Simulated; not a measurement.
Wanted: an ASE script for a run.

| Quantity | Value |
| --- | --- |
| Task | electrostatic potential |
| Functional | r2SCAN |
| Potentials or basis | NC |
| Cutoff | 1250 eV |
| Density cutoff | 5000 eV |
| k mesh | 10 × 10 × 10 |
| Occupations | methfessel-paxton, width 0.1 eV |
| Spin | spin-orbit coupling, no magnetisation |
| Driver | chain |

The structure of CdO (Monteponite) lies in POSCAR:

```
CdO
1.0
    0.0000000000      2.3495000000      2.3495000000
    2.3495000000      0.0000000000      2.3495000000
    2.3495000000      2.3495000000      0.0000000000
Cd O
1 1
Direct
    0.0000000000      0.0000000000      0.0000000000
    0.5000000000      0.5000000000      0.5000000000
```

The input as run:

run.py

```python
import json

import ase.io
import numpy as np

import dft as az

atoms = ase.io.read("POSCAR", format="vasp")

calculation = (
    az.Crystal.from_ase(atoms)
    .calculation()
    .kpoints(10, 10, 10)
    .functional("r2scan")
    .pseudopotentials(kind="nc_fr")
    .spin("noncollinear", soc=True)
    .occupations(method="methfessel_paxton", width=0.1)
    .density()
    .potential()
    .output_files(volumetric_format="npy")
    .electron_localization_function()
    .forces()
    .stress()
    .band_table(publish=True)
)
outcome = calculation.run(threads=2, events_out="events.jsonl")

report = outcome.report
for line in open("events.jsonl"):
    event = json.loads(line)
    if event["event"] == "scf_iter":
        d = event["data"]
        print(f"SCF {d['iter']:3d}  HF = {d['harris_foulkes_ev']:.6f} eV  dr2 = {d['dr2_ev']:.2e} eV")
    elif event["event"] in ("relax_step", "md_step"):
        d = event["data"]
        print(f"{event['event']} {d['step']:3d}  E = {d['lagrangian_ev']:.6f} eV")
np.set_printoptions(precision=5, suppress=True, linewidth=110)
print("converged:", report["converged"], "after", report["n_iterations"], "iterations")
print(f"free energy {report['free_energy_ev']:.6f} eV, Fermi level {report['fermi_energy_ev']:.4f} eV")
for key in ("band_edges_ev", "magnetization_mub", "site_moments_mub", "site_moments_nc_mub", "forces_ev_ang",
                "stress_gpa"):
    if report.get(key) is not None:
        print(key, np.array(report[key]), sep="\n")
```

Potentials or basis: NC.

Launch:

```console
$ python run.py
```

It gave:

- Pressure: 0.4 GPa
- Band gap on the k mesh: 0.10 eV, indirect (least direct gap 1.48 eV)

Caveat: the potentials were made for another functional, which shifts forces and pressure.

Run time: 41 s on 2 threads of Arm Neoverse V1 (shared host), peak memory 0.95 GiB.
